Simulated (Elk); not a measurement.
Here is an Elk 11.2.3 (patched build) calculation.

File elk.in:

```
tasks
  0
  21
  10

xctype
  20

rgkmax
  8.0

gmaxvr
  14.0

lmaxapw
  10

lmaxo
  10

nrmtscf
  1.5

nempty
  8

epspot
  1e-06

epsengy
  1e-05

maxscl
  120

stype
  3

swidth
  0.001837466

wplot
  200 100 1
  -0.6 0.5

plot1d
  8 80
  0.0 0.0 0.0
  0.5 0.0 0.0
  0.3333333333 0.3333333333 0.0
  0.0 0.0 0.0
  0.0 0.0 0.5
  0.5 0.0 0.5
  0.3333333333 0.3333333333 0.5
  0.0 0.0 0.5

sppath
  './'

avec
  5.93374003132 0.00000000000 0.00000000000
  -2.96687001566 5.13876960661 0.00000000000
  0.00000000000 0.00000000000 6.44472197542

atoms
  2
  'Hf.in'
  1
  0.0000000000 0.0000000000 0.0000000000   0.000 0.000 0.000
  'B.in'
  2
  0.6666666667 0.3333333333 0.5000000000   0.000 0.000 0.000
  0.3333333333 0.6666666667 0.5000000000   0.000 0.000 0.000

ngridk
  8 8 6
```

The input Hf.in:

```
 'Hf'                                       : spsymb
 'hafnium'                                  : spname
  -72.0000                                  : spzn
   325367.3659                              : spmass
  0.235702E-06    2.4300    52.7922    700    : rminsp, rmt, rmaxsp, nrmt
  21                                        : nstsp
   1   0   1   2.00000  T                   : nsp, lsp, ksp, occsp, spcore
   2   0   1   2.00000  T
   2   1   1   2.00000  T
   2   1   2   4.00000  T
   3   0   1   2.00000  T
   3   1   1   2.00000  T
   3   1   2   4.00000  T
   3   2   2   4.00000  T
   3   2   3   6.00000  T
   4   0   1   2.00000  T
   4   1   1   2.00000  T
   4   1   2   4.00000  T
   4   2   2   4.00000  T
   4   2   3   6.00000  T
   4   3   3   6.00000  F
   4   3   4   8.00000  F
   5   0   1   2.00000  F
   5   1   1   2.00000  F
   5   1   2   4.00000  F
   5   2   2   2.00000  F
   6   0   1   2.00000  F
   1                                        : apword
    0.1500   0  F                           : apwe0, apwdm, apwve
   0                                        : nlx
   7                                        : nlorb
   0   2                                    : lorbl, lorbord
    0.1500   0  F                           : lorbe0, lorbdm, lorbve
    0.1500   1  F
   1   2                                    : lorbl, lorbord
    0.1500   0  F                           : lorbe0, lorbdm, lorbve
    0.1500   1  F
   2   2                                    : lorbl, lorbord
    0.1500   0  F                           : lorbe0, lorbdm, lorbve
    0.1500   1  F
   3   2                                    : lorbl, lorbord
    0.1500   0  F                           : lorbe0, lorbdm, lorbve
    0.1500   1  F
   3   2                                    : lorbl, lorbord
    0.1500   0  F                           : lorbe0, lorbdm, lorbve
   -0.5852   0  T
   0   2                                    : lorbl, lorbord
    0.1500   0  F                           : lorbe0, lorbdm, lorbve
   -2.4529   0  T
   1   2                                    : lorbl, lorbord
    0.1500   0  F                           : lorbe0, lorbdm, lorbve
   -1.2221   0  T
```

The input B.in:

```
 'B'                                        : spsymb
 'boron'                                    : spname
  -5.00000                                  : spzn
   19707.24742                              : spmass
  0.894427E-06    1.5600    45.4840    300    : rminsp, rmt, rmaxsp, nrmt
   3                                        : nstsp
   1   0   1   2.00000  T                   : nsp, lsp, ksp, occsp, spcore
   2   0   1   2.00000  F
   2   1   1   1.00000  F
   1                                        : apword
    0.1500   0  F                           : apwe0, apwdm, apwve
   0                                        : nlx
   2                                        : nlorb
   0   2                                    : lorbl, lorbord
    0.1500   0  F                           : lorbe0, lorbdm, lorbve
    0.1500   1  F
   1   2                                    : lorbl, lorbord
    0.1500   0  F                           : lorbe0, lorbdm, lorbve
    0.1500   1  F
```

Potentials or basis: APW+lo.

Command:

```sh
$ OMP_NUM_THREADS=4 elk
```

Estimate the density of states at the Fermi level.

0.16 states/eV per cell.

Predict the band gap along the path.

none (metal or under the smearing width).

Levels at the corners of the path, in eV from the Fermi level:
| point | band 13 | band 14 | band 15 | band 16 | band 17 | band 18 | band 19 | band 20 |
| --- | --- | --- | --- | --- | --- | --- | --- | --- |
| Γ | -3.30 | -3.30 | -3.16 | -2.75 | 3.94 | 3.94 | 4.71 | 4.77 |
| M | -9.21 | -4.27 | -3.65 | -3.16 | 2.09 | 2.64 | 5.52 | 5.60 |
| K | -8.51 | -8.05 | -2.71 | -2.71 | 1.62 | 1.62 | 3.15 | 9.49 |
| Γ | -3.30 | -3.30 | -3.16 | -2.75 | 3.94 | 3.94 | 4.71 | 4.77 |
| A | -8.61 | -1.43 | -1.43 | -0.08 | -0.08 | 0.80 | 0.80 | 2.47 |
| L | -7.62 | -5.35 | -4.99 | -2.87 | 3.90 | 4.41 | 6.16 | 7.53 |
| H | -9.42 | -5.66 | -3.42 | -3.42 | 4.73 | 5.27 | 7.04 | 7.04 |
| A | -8.61 | -1.43 | -1.43 | -0.08 | -0.08 | 0.80 | 0.80 | 2.47 |

Caveat: this basis is too plain for energies of distortion; spin-orbit coupling is left out, which moves the levels of the heavy elements; some core charge leaks from the spheres.

Run time: the Elk run behind this (3 atoms in its input) took 47 s of wall time on 4 threads of Arm Neoverse N1. The host was shared, so the time is rough.
